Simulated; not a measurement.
Write the native input for the program that does the following.

- Task: single point
- Functional: PBEsol
- Potentials or basis: built-in PAW
- Cutoff: 420 eV (not typed: the program's choice for these potentials)
- k mesh: 10 × 10 × 10
- Occupations: fermi-dirac, width 0.05 eV
- Spin: collinear spin, ferromagnetic start
- Starting moments: [4.5, 0.0, 0.0] μB

Crystal: FeO2.

```xyz
3
Lattice="1.4959 0.8636 4.9211 -1.4959 0.8636 4.9211 0.0000 -1.7273 4.9211" Properties=species:S:1:pos:R:3 pbc="T T T"
Fe    0.0000    0.0000    7.3817
O     0.0000    0.0000    3.4264
O     0.0000    0.0000   11.3371
```

The cell comes from a database or a generator and needn't be the stable form of this composition.

One way to write it, as run:

input.yaml

```yaml
crystal:
  lattice:
    - [1.4958539147, 0.8636316603, 4.9211385085]
    - [-1.4958539147, 0.8636316603, 4.9211385085]
    - [0.0, -1.7272633207, 4.9211385085]
  atoms:
    - { symbol: Fe, position: [0.5, 0.5, 0.5], spin: 4.5 }
    - { symbol: O, position: [0.232084, 0.232084, 0.232084] }
    - { symbol: O, position: [0.767916, 0.767916, 0.767916] }
hamiltonian:
  xc: pbesol
  pseudopotentials: { kind: paw }
magnetization:
  spin_polarized: true
kpoints:
  mp_grid: { grid: [10, 10, 10] }
scf:
  occupations: { method: fermi_dirac, width: 0.05 }
output:
  forces: true
  stress: true
  eigenvalues: true
  write_density: true
  write_potential: true
  elf: true
  volumetric_format: npy
```

Potentials or basis: built-in PAW.

The run is started by

```console
$ dft run input.yaml --threads 2 --pin off --max-ram 5632MiB --backend cpu --events-out ev --progress --plain --runs-dir out
```

Results of the run:

The pressure is -24.6 GPa, the largest force is 1.636 eV/Å and the band gap on the k mesh is none (metal or under the smearing width). The net moment is 2.00 μB per cell, the absolute moment is 2.06 μB per cell and the site moments are Fe +1.77; O +0.03 μB.

Caveat: the pressure holds a Pulay correction of +0.7 GPa for the finite cutoff; a cell with one magnetic atom can't hold antiferromagnetic order, which such compounds often take; semilocal functionals often make such compounds metallic where correlation or magnetic order opens a gap, which also shifts bond lengths; the PAW data sets come from PBE, with cores solved anew for the run's functional, which leaves a small shift of forces and pressure; forces of over 1 eV/Å show positions far from the minimum, so gaps and moduli don't describe the material at rest.

Wall time 22 s on 2 threads of Intel(R) Xeon(R) Processor @ 2.50GHz (Skylake/Cascade Lake), on a shared host, peak memory 0.46 GiB.
